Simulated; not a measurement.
Al₂O₃: ideal shear of a crystal plane

Theory: DFT r2SCAN, scalar-relativistic, plane waves, PAW. Cutoff 500 eV, Γ-centred 6×6×3 k-points, Gaussian smearing of 0.05 eV. No spin polarisation. Energies are free energies at this smearing, counted from the undisturbed cell; pressure is positive in compression.

Zero of the scan (relaxed at this level; this form isn't the usual structure):

```
Al O
1.0
    -4.80185    0.00000    0.00000
    -2.40092   -4.15852    0.00000
    -2.40092   -1.38617    8.93689
Al O
8 12
Direct
  0.50000 0.50000 0.18115
  0.00000 0.00000 0.68115
  0.25000 0.25000 0.93115
  0.75000 0.75000 0.43115
  0.15337 0.15337 0.22103
  0.65337 0.65337 0.72103
  0.34663 0.34663 0.64127
  0.84663 0.84663 0.14127
  0.99539 0.60833 0.79341
  0.49539 0.10833 0.29341
  0.89167 0.21598 0.06889
  0.39167 0.71598 0.56889
  0.21598 0.50461 0.06889
  0.71598 0.00461 0.56889
  0.28402 0.99539 0.79341
  0.78402 0.49539 0.29341
  0.60833 0.28402 0.79341
  0.10833 0.78402 0.29341
  0.50461 0.89167 0.06889
  0.00461 0.39167 0.56889
```

The cut lies on the cell's a–b face, a (0 0 -1) plane (indices in the standard cell, whose axes needn't be the Cartesian ones shown) of area 19.97 Å², between layers 1.23 Å apart. Vector c is tilted by f times 1·a + 0·b (length 4.802 Å) with the atoms' Cartesian places fixed: one unrelaxed fault a cell. The traction is dγ/du, the slope of γ against the slip u in Å.

| f | γ (mJ/m²) | traction (GPa) |
| --- | --- | --- |
| 0.0000 | 0 | 0.0 |
| 0.1000 | 943 | 45.2 |
| 0.2000 | 4669 | 103.7 |
| 0.3000 | 8503 | 22.7 |
| 0.4000 | 6440 | -79.5 |
| 0.6000 | 2532 | -10.7 |
| 0.8000 | 1303 | -16.2 |

Q: Read off the first barrier and the stress needed to climb it, and compare with Frenkel's sinusoid.

A: The traction changes sign between f = 0.300 and 0.400, so by linear interpolation the first maximum lies at f = 0.322, a slip of 1.55 Å, with γ ≈ 8535 mJ/m², which stands in for the unstable fault energy γ_us, and the steepest sampled slope before it is 103.7 GPa. A sinusoid γ = γ_us sin²(πu/λ) with its maximum there has λ = 3.09 Å and a largest slope πγ_us/λ = 86.7 GPa (1 mJ/m² per Å = 0.01 GPa). The stand-in is too high: the stress and forces give a traction of 9.5 GPa across the line at this point, so it is no saddle, and slip that bends off the line crosses lower.

Q: Is there a metastable fault on this line?

A: Apart from points where γ returns to about zero, no local minimum shows among the samples, so at this sampling the line offers no fault for a dislocation to split on; a fault can still lie off the line.

The cut is rigid; relaxing the faces lowers these energies and usually the stresses.

Cost: 7 runs of about 12 core-minutes in all, on Intel Xeon Platinum 8375C (Ice Lake) (shared hosts).